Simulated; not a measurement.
Runs of the program on SnTe. Symmetry: Fm-3m, No. 225, cubic system. Conventional cell: a = 6.302 Å, b = 6.302 Å, c = 6.302 Å, α = 90.00°, β = 90.00°, γ = 90.00°. Te (site symmetry m-3m) has 6 Sn at 3.15 Å as nearest neighbours. Sn (site symmetry m-3m) has 6 Te at 3.15 Å as nearest neighbours.

```tsv
task	level	potentials or basis	spin	cell	k mesh	cutoff (eV)	smearing	q mesh	points for each segment of the path	atoms under strain	pressure (GPa)	V0 of scaled cells (Å³/atom)	relaxed volume (Å³/atom)	B0 (GPa)
equation of state	r2SCAN	built-in PAW	off	as given	7 × 7 × 7	500	fermi-dirac 0.05 eV	-	-	-	-	(c)	-	44
elastic constants	PBEsol	built-in PAW	off	as given	5 × 5 × 5	420	fixed	-	-	relaxed	-0.4	-	-	-
equation of state	PBEsol	built-in PAW	SOC, no magnetisation	as given	7 × 7 × 7	420	fermi-dirac 0.05 eV	-	-	-	-	31.02	-	47
band structure	BLYP	built-in PAW	off	as given	7 × 7 × 7	420	fermi-dirac 0.05 eV	-	14	-	(a)	-	-	-
relaxation of cell and atoms	RPBE+D4	built-in PAW	off	relaxed	7 × 7 × 7	420	fermi-dirac 0.05 eV	-	-	-	0.0	-	30.84	-
relaxation of cell and atoms	LDA	built-in PAW	off	relaxed	7 × 7 × 7	420	fermi-dirac 0.05 eV	-	-	-	0.0	-	(b)	-
relaxation of cell and atoms	exchange-only PBE	built-in PAW	off	relaxed	7 × 7 × 7	420	fermi-dirac 0.05 eV	-	-	-	0.0	-	40.80	-
equation of state	PBEsol	PseudoDojo PBEsol stringent	off	as given	7 × 7 × 7	1388	fermi-dirac 0.05 eV	-	-	-	-	31.07	-	47
relaxation of cell and atoms	rPW86-PBE+rVV10	built-in PAW	off	relaxed	7 × 7 × 7	420	fermi-dirac 0.05 eV	-	-	-	0.0	-	33.75	-
```

**Question.** Fill in the values left out.

**Answer.** (a) 6.1; (b) 30.27; (c) 32.30.

Caveats: the PAW data sets come from PBE, with cores solved anew for the run's functional, which leaves a small shift of forces and pressure (some runs); the plane-wave basis is chosen anew once the cell has moved, so the energies of steps on either side of that aren't comparable (some runs); the PAW data sets were made with another functional, which shifts forces and pressure a little (some runs); the volume moved by over 15 % (some runs); the volume moved by +30 % from the deposited cell, more than functionals usually miss (some runs).

Runs at the PBE level aren't shown here.

Time and hardware: 9 timed runs behind this (inputs of 2 atoms) needed 2.5 to 83 s of wall time each (median 9.9 s), on 2 threads of Arm Neoverse N1 or Intel Xeon 6975P-C (Granite Rapids). For example: PBEsol elastic-constant run, 2.5 s; BLYP band structure, 5.3 s; LDA cell relaxation, 5.5 s; r2SCAN equation of state, 33 s; PBEsol equation of state with spin-orbit coupling, 59 s; PBEsol equation of state, 83 s. Each time covers all that its run computed. The hosts were shared, so the times are rough. The program was a development build.
